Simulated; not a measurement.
Clean, relaxed (111) surface of ZrN, space group Fm-3m (No. 225) (top face towards +c; atoms held fixed, by place in the list: 1, 2, 3):

```xyz
6
Lattice="3.2430 0.0000 0.0000 -1.6215 2.8085 0.0000 0.0000 0.0000 23.6197" Properties=species:S:1:pos:R:3 pbc="T T T"
N     0.0000    1.8723    8.5000
Zr    1.6215    0.9362    9.8239
N     0.0000    0.0000   11.1479
Zr    0.0000    1.8723   12.5149
N     1.6215    0.9362   13.7821
Zr    0.0000    0.0000   15.0839
```

All numbers below come from an electronic-structure code, DFT r2SCAN, scalar-relativistic, plane waves, PAW. Plane waves to 500 eV, a k mesh through Γ of 9×9×1 on the computed 6-atom cell and Gaussian smearing (0.10 eV); no spin polarisation. The cell repeats along c with a dipole correction in the vacuum.

HF is put at the top (Zr) at (0.00, 0.00) site, one adsorbate per 9.1 Å², and relaxed. E_ads counts from the clean slab and the free adsorbate (spin-polarised where it has unpaired electrons); negative means bound. Heights count from the highest slab atom after relaxation. Bonded neighbours lie within 1.25 times the sum of covalent radii (1.35 for H) and, on that scale, within 12 % of the closest. With the adsorbate the cell is lengthened along c to keep the vacuum.

Question: How strongly does it bind, and where does its anchoring atom end?

Answer: -0.48 eV; at (0.13, 0.07), 1 bonded neighbour (Zr).

Question: How high does its anchoring atom sit over the highest slab atom, and what is the shortest contact with the surface?

Answer: 2.35 Å; H–Zr 2.38 Å.

Question: The clean face has a work function of 4.52 eV. How does the adsorbate change it?

Answer: By -0.01 eV.

Question: Does the adsorbate stay in one piece?

Answer: Yes.

Each end is the local minimum or symmetric point that its start leads to. This ideal cut is polar: the work functions of its two faces differ by 4.1 eV. Real polar faces reconstruct or get covered, and then bind electron donors or acceptors far more weakly. The slab is only 6.6 Å thick, so the energies aren't converged with thickness.

Spin polarisation was left out, and a magnetic state may lie lower.

Wall time of the runs, where recorded: r2SCAN cell relaxation (2 atoms), 20 s on 2 threads; r2SCAN relaxation (4 runs, 2 to 8 atoms), 35 s to 5.5 min each on 2 to 4 threads. They ran on various Arm Neoverse and Intel Xeon processors (where recorded). Launch command of the longest: `dft run input.yaml --threads 4 --pin off --max-ram 10240MiB --backend cpu --events-out ev --progress --plain --runs-dir out`. The times give a sense of scale, and aren't a controlled comparison. Some hosts were shared, so the times are rough. The program was a development build.
